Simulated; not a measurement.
Computed with DFT PBE, scalar-relativistic, plane waves, PAW. All cells share a 420 eV cutoff and Γ-centred k meshes spaced at most about 0.3 Å⁻¹ (2π included). No spin polarisation.

These are static total energies at zero pressure.

Two forms of LiH3O2 were relaxed alike.

1.

```yaml
crystal:
  lattice:
    - [3.77396, -4.15974, 0.00000]
    - [3.77396, 4.15974, 0.00000]
    - [-1.20005, 0.00000, 3.02187]
  atoms:
    - { symbol: Li, position: [0.65381, 0.34619, 0.50000] }
    - { symbol: Li, position: [0.34619, 0.65381, 0.50000] }
    - { symbol: H, position: [0.98030, 0.24472, 0.13401] }
    - { symbol: H, position: [0.75528, 0.01970, 0.86599] }
    - { symbol: H, position: [0.01970, 0.75528, 0.86599] }
    - { symbol: H, position: [0.24472, 0.98030, 0.13401] }
    - { symbol: H, position: [0.26718, 0.26718, 0.65887] }
    - { symbol: H, position: [0.73282, 0.73282, 0.34113] }
    - { symbol: O, position: [0.79232, 0.20767, 0.00000] }
    - { symbol: O, position: [0.20767, 0.79232, 0.00000] }
    - { symbol: O, position: [0.28535, 0.28535, 0.37728] }
    - { symbol: O, position: [0.71465, 0.71465, 0.62272] }
```

2.

```yaml
crystal:
  lattice:
    - [3.61240, 0.00000, 0.00000]
    - [0.00000, 2.38326, 4.06884]
    - [0.00000, -2.38326, 4.06884]
  atoms:
    - { symbol: Li, position: [0.00000, 0.77214, 0.77214] }
    - { symbol: H, position: [0.50000, 0.59926, 0.59926] }
    - { symbol: H, position: [0.50000, 0.13649, 0.47462] }
    - { symbol: H, position: [0.50000, 0.47462, 0.13649] }
    - { symbol: O, position: [0.50000, 0.72087, 0.72087] }
    - { symbol: O, position: [0.50000, 0.37788, 0.37788] }
```

Question: Which is lower in energy, and by how much?

Answer: Cell 1 is lower, by 106 meV/atom. Cell 1 has space group C2/m (No. 12), 7.9 Å³/atom and a gap of 4.76 eV on its mesh; cell 2 has space group Amm2 (No. 38), 11.7 Å³/atom and a gap of 4.28 eV. Counting O atoms around H and Li (those within 1.25 times the shortest such distance or 1.15 times the sum of covalent radii), cell 1 has Li 4, H 1 and cell 2 has Li 2, H 1. Origin: cell 1, reached from a cell as deposited in COD, among other starts; cell 2, invented.

Weakly bound directions are ill-defined at this level, which has no dispersion term (C2/m, Amm2), and this can change margins and order among such cells. Kohn–Sham gaps at this level usually fall short of measured ones. With hydrogen, zero-point motion can shift such differences by 10 meV/atom or more. Cells relaxed within their symmetry can be saddle points.
